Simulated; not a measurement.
Method: PBE, scalar-relativistic; collinear spin; PAW, 420 eV, Γ-centred 10×10×10 mesh, 0.05 eV Gaussian smearing; PAW files: the program's generated set soft_2.

A compound XNi2S2 has these computed properties.

| Quantity | Value |
| --- | --- |
| Space group | I4/mmm (No. 139) |
| Conventional cell | a = 3.811 Å, b = 3.811 Å, c = 12.913 Å, α = 90.00°, β = 90.00°, γ = 90.00° |
| Volume | 18.76 Å³/atom |
| Band gap | zero (metallic) |
| Density of states at the Fermi level | 0.96 states/(eV·atom) |
| Magnetic state | non-magnetic |
| Site spin moments | none |
| Bader charges | X 0.56; Ni 0.45; S -0.72 e |
| Formation energy from the elements (0 K, uncorrected) | -0.33 eV/atom |
| Bulk modulus (Birch–Murnaghan) | 41 GPa |
| Pressure derivative B0′ | 5.0 |

Sites: X on 2a, Ni on 4d, S on 4e.

Task: Which element is X?
A. Tl
B. Au
C. Pb
D. Bi

Result: A. X is Tl, so the compound is TlNi2S2.

The chain of runs began from a cell as deposited in COD, expanded in volume.

No spin–orbit coupling, a notable omission for heavy elements.

Time and hardware: 8 of the runs behind this (inputs of 5 atoms) took 46 to 78 s of wall time each (median 53 s), on 4 threads of Arm Neoverse V2. The hosts were shared with other jobs. The program was a development build.
